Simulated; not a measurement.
## CuF2: equation of state with LDA

CuF2:

```
Cu F
1.0
    -1.86640    1.86640    5.96693
     1.86640   -1.86640    5.96693
     1.86640    1.86640   -5.96693
Cu F
1 2
Direct
  0.00000 0.00000 0.00000
  0.00000 0.50000 0.50000
  0.50000 0.00000 0.50000
```

The cell comes from a database or a generator and needn't be the stable form of this composition.

```yaml
Program: an electronic-structure code
Task: equation of state
Functional: LDA
Potentials_or_basis: built-in PAW
Cutoff: 420 eV
Density_cutoff: 1680 eV
k_mesh: 10 × 10 × 10
Occupations: fermi-dirac, width 0.05 eV
Spin: no spin polarisation
```

```yaml
Equilibrium_volume: "25.70 Å³/atom (rough: see the caveat)"
Bulk_modulus_at_fixed_shape_and_positions: 54 GPa (rough)
```

Energy against volume, from the lowest point:
| volume (Å³/atom) | energy (meV/atom) |
| --- | --- |
| 26.051 | 0.00 |
| 26.605 | 4.21 |
| 27.160 | 11.71 |
| 27.714 | 22.08 |
| 28.268 | 35.00 |
| 28.823 | 50.18 |
| 29.377 | 67.34 |

All runs of the series together: 70 s on 2 threads of Intel(R) Xeon(R) Processor @ 2.50GHz (Skylake/Cascade Lake), on a shared host.

Caveat: the minimum lies near or beyond the end of the volumes run; the cell was scaled at fixed shape and fractional positions, which overstates the stiffness of a crystal with free parameters, most of all of layers and chains; the run has no spin polarisation.
